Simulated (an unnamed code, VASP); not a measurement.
# AlSi53C54 (Al_Si) in two plane-wave programs, part 2 of 2

Wanted: the spread between two codes on one cell, functional and k mesh. Of the first pair: The structure shown is the start of the unnamed-code relaxation below; VASP solves that cell, so the two are compared at the walk's first step.

VASP 6.6.1 and the unnamed code.

So far. Step 3 (VASP: single point, r2SCAN, start cell, pair 1): The run ends at a pressure of 2.56 GPa, with forces up to 4.5 eV/Å.

## (6) VASP: single point, r2SCAN, relaxed atoms in a fixed cell, pair 2

Level of this step: r2SCAN; plane waves and PAW (Si, C, Al) (VASP).

The same cell, functional and mesh now go to VASP, with its own data sets.

INCAR

```
SYSTEM = AlSi53C54
PREC = Accurate
ENCUT = 580
EDIFF = 1E-06
NELM = 120
ISMEAR = 0
SIGMA = 0.01
LREAL = Auto
ALGO = Normal
METAGGA = R2SCAN
LASPH = .TRUE.
NELECT = 432
NBANDS = 296
LORBIT = 11
LWAVE = .FALSE.
LCHARG = .FALSE.
ISIF = 2
ISYM = 0
GGA_COMPAT = .FALSE.
EFERMI = MIDGAP
LMIXTAU = .TRUE.
NCORE = 2
```

POSCAR

```
AlSi53C54
1.0
    9.2359949358      0.0000000000      0.0000000000
   -4.6179974679      7.9986062436      0.0000000000
    0.0000000000      0.0000000000     15.1078644000
Si C Al
53 54 1
Direct
    0.1116012231      0.2213636547      0.8325363547
    0.2217180399      0.1113015702      0.3333515817
[... 2 atom lines left out ...]
    0.9998260430      0.9983997766      0.5004142100
[... 2 atom lines left out ...]
    0.2223320965      0.4447858615      0.3335873120
    0.2227095943      0.4442649977      0.6659500988
[... 7 atom lines left out ...]
    0.9999160007      0.6685170194      0.5004069371
[... 8 atom lines left out ...]
    0.5559235454      0.4460821158      0.3325089129
    0.5549627616      0.4427235207      0.6654931119
[... 1 atom line left out ...]
    0.3346419855      0.3332019935      0.5004150643
[... 2 atom lines left out ...]
    0.5559110675      0.7771037382      0.3325341900
    0.5549662697      0.7779796843      0.6654796415
[... 1 atom line left out ...]
    0.3344942060      0.6685499156      0.5004168055
[... 2 atom lines left out ...]
    0.8882364100      0.1106831618      0.3335861630
    0.8886899294      0.1102366812      0.6659455590
[... 1 atom line left out ...]
    0.6645064408      0.9985388879      0.5004048851
[... 2 atom lines left out ...]
    0.8882674784      0.4447485678      0.3335885867
    0.8887466663      0.4442095075      0.6659653447
[... 1 atom line left out ...]
    0.6645549850      0.3331362194      0.5004055518
[... 1 atom line left out ...]
    0.7782185255      0.8880217215      0.8323205039
    0.8869364572      0.7770805813      0.3325103349
    0.8902042477      0.7779824955      0.6654836925
[... 3 atom lines left out ...]
    0.9993533453      0.9999573756      0.3744106663
[... 2 atom lines left out ...]
    0.2218411956      0.1112092289      0.5415002432
[... 5 atom lines left out ...]
    0.2223328365      0.4445046025      0.5414099756
[... 2 atom lines left out ...]
    0.9993682139      0.6672393566      0.3744477630
    0.1120091543      0.8886006677      0.7090245722
[... 1 atom line left out ...]
    0.2217836474      0.7773214130      0.5415309347
[... 3 atom lines left out ...]
    0.4443364462      0.2209118049      0.7090269407
[... 1 atom line left out ...]
    0.5557634635      0.1112722923      0.5415255699
[... 2 atom lines left out ...]
    0.3330693071      0.3336729474      0.3744165079
    0.4448086863      0.5549868771      0.7079819966
    0.5547506341      0.4431358671      0.2070571069
    0.5507640702      0.4351775527      0.5433200789
[... 2 atom lines left out ...]
    0.3330299729      0.6672772521      0.3744546290
    0.4443559916      0.8885867212      0.7090340409
    0.5547705996      0.7782243427      0.2070908200
    0.5508864220      0.7821950163      0.5433359855
[... 2 atom lines left out ...]
    0.6657479973      0.0000066355      0.3744473714
[... 2 atom lines left out ...]
    0.8885822703      0.1107686103      0.5414069286
[... 2 atom lines left out ...]
    0.6657842546      0.3336748399      0.3744429704
    0.7780006215      0.5549563189      0.7080127879
[... 1 atom line left out ...]
    0.8886938993      0.4444025312      0.5413885385
[... 2 atom lines left out ...]
    0.6660378315      0.6669864544      0.3685836208
    0.7779675702      0.8881593117      0.7079817488
    0.8898728684      0.7782511055      0.2070564645
    0.8978845128      0.7823243666      0.5433209118
[... 1 atom line left out ...]
    0.6662651809      0.6667441368      0.4993881090
```

KPOINTS

```
Points of the shifted mesh
1
Reciprocal
 0.2500000000  0.2500000000  0.2500000000 1
```

Potentials, in the order of the species: Si, C and Al (PBE family, release 64).

On the command line:

```sh
$ mpirun -np 8 vasp_std
```

Log:

```text
[banner, memory and clock lines left out]
running    8 mpi-ranks, on    1 nodes
[...]
[... a notice as in an earlier step ...]

 LDA part: xc-table for (None), standard interpolation
 POSCAR, INCAR and KPOINTS ok, starting setup
[...]
entering main loop
       N       E                     dE             d eps       ncg     rms          rms(c)
DAV:   1     0.122195997862E+04    0.12220E+04   -0.21782E+05   592   0.149E+03
DAV:   2    -0.103548513551E+04   -0.22574E+04   -0.21265E+04   720   0.255E+02
DAV:   3    -0.119491750202E+04   -0.15943E+03   -0.15776E+03   736   0.626E+01
DAV:   4    -0.119840606885E+04   -0.34886E+01   -0.34741E+01   728   0.101E+01
DAV:   5    -0.119850316896E+04   -0.97100E-01   -0.96950E-01   720   0.159E+00BRMIX: very serious problems
 the old and the new charge density differ
 old charge density:   431.00000 new  432.00000
    0.675E+01
DAV:   6    -0.109438200062E+04    0.10412E+03   -0.29615E+02   696   0.235E+01    0.377E+01
DAV:   7    -0.103569012717E+04    0.58692E+02   -0.21093E+01   720   0.819E+00    0.150E+01
DAV:   8    -0.108937711231E+04   -0.53687E+02   -0.14077E+01   624   0.764E+00    0.108E+01
DAV:   9    -0.106168619631E+04    0.27691E+02   -0.40914E+00   640   0.430E+00    0.499E+00
[...]
DAV:  24    -0.103635391848E+04   -0.11577E-04   -0.31599E-06   472   0.507E-03    0.754E-03
DAV:  25    -0.103635392040E+04   -0.19184E-05   -0.30482E-06   456   0.331E-03    0.331E-03
DAV:  26    -0.103635392027E+04    0.13165E-06   -0.97605E-07   344   0.212E-03
   1 F= -.10363539E+04 E0= -.10363539E+04  d E =0.000000E+00
```

OUTCAR, selected parts (step 6):

```text
  FREE ENERGIE OF THE ION-ELECTRON SYSTEM (eV)
  ---------------------------------------------------
  free  energy   TOTEN  =     -1036.3539202658 eV

  energy  without entropy=    -1036.3539202658  energy(sigma->0) =    -1036.35392027
```

The run ends at a pressure of 1.72 GPa, with forces up to 0.011 eV/Å.

## (7) Comparison

The two programs side by side:

```csv
quantity,unnamed code,VASP,difference
gap on the k mesh (eV),2.956,2.967,-0.010
```

The largest component of a force difference here is 9 meV/Å. A gap on the mesh is an upper bound, since the band edges may lie between its points. The cell carries a charge of -1 e against a uniform background, so its pressure also hangs on how the neutralising background is counted, and in a defect's cell a gap may be the spacing between its levels.

## (8) Results

- r.m.s. force difference (single point, r2SCAN, start cell, pair 1): 0.45 % of the r.m.s. force
- difference in gap on the k mesh (single point, r2SCAN, relaxed atoms in a fixed cell, pair 2): -0.010 eV

What this shows: The r.m.s. force difference is 0.45 % of the r.m.s. force (single point, r2SCAN, start cell, pair 1), within the 3 % picked in this series as the mark of a large difference. Such differences can come from data sets, numerical settings and the points named under the comparisons, not from the functional's error against experiment.

[Lines on the potential files, build, host, timing and source positions are cut from VASP's logs without a mark.]

[Logs are printed without paths, hosts, clocks, repeated set-up lines and the standing remarks that a program may print on its own settings, such as how far it seeks lower states.]

[Hosts, paths, dates, database ids (printed as entryN), source tags and the programs' standing remarks are cut or masked in the printed files.]

[VASP runs that did not converge can be left out without a line of their own.]
